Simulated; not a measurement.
Ga2AsP under changes of volume

One of the cells (21.461 Å³/atom); the others are scaled copies at fixed shape and fractional positions:

```
As Ga P
1.0
     1.96511    1.13456    6.41726
    -1.96511    1.13456    6.41726
     0.00000   -2.26911    6.41726
As Ga P
1 2 1
Direct
  0.87507 0.87507 0.87507
  0.49751 0.49751 0.49751
  0.00244 0.00244 0.00244
  0.37498 0.37498 0.37498
```

The cell comes from a database or a generator and needn't be the stable form of this composition.

```yaml
Program: an electronic-structure code
Functional: PBE
Potentials_or_basis: built-in PAW
Cutoff: "420 eV (not typed: the program's choice for these potentials)"
k_mesh: 8 × 8 × 8
Occupations: fermi-dirac, width 0.05 eV
Spin: no spin polarisation
```

| volume (Å³/atom) | energy over the lowest point (meV/atom) | pressure (GPa) | gap on the mesh (eV) | largest force (eV/Å) |
| --- | --- | --- | --- | --- |
| 20.174 | 49.25 | 8.4 | 1.31 | 0.090 |
| 20.603 | 29.73 | 6.3 | 1.25 | 0.071 |
| 21.032 | 15.56 | 4.4 | 1.13 | 0.053 |
| 21.461 | ? | ? | ? | ? |
| 21.890 | 1.17 | 1.1 | 0.85 | 0.031 |
| 22.320 | 0.00 | -0.2 | 0.71 | 0.026 |
| 22.749 | 2.30 | -1.5 | 0.57 | 0.022 |

Question: What does the run at 21.461 Å³/atom give?

Answer: Energy over the lowest point 6.21 meV/atom; pressure 2.7 GPa; gap on the mesh 1.00 eV; largest force 0.037 eV/Å.

Worked out: A Birch-Murnaghan fit of order 3 (a polynomial in V^(-2/3)) to the other rows has its minimum at 22.24 Å³/atom with B0 = V·E''(V) = 68 GPa and B' = 4.6 at fixed shape and positions, which overstates the stiffness. It gives 6.21 meV/atom at 21.461 Å³/atom, against the run's 6.21, and -dE/dV = 2.7 GPa, against 2.7. A parabola through the other rows of the gap, of slope -6.44 eV per unit of ln V there, gives 1.00 eV, against the run's 1.00.

Energies are extrapolated to zero smearing.

A mesh can miss the band edges. Spin-orbit coupling on As, Ga is left out.

Run times: 7 timed runs behind this (PBE single point; inputs of 4 atoms) took 5.5 to 8.7 s of wall time each (median 5.8 s), on 2 threads of Arm Neoverse V2. Launch command: `dft run input.yaml --threads 2 --pin off --max-ram 5120MiB --backend cpu --events-out ev --progress --plain --runs-dir out`. The hosts were shared with other jobs. The program was a development build.
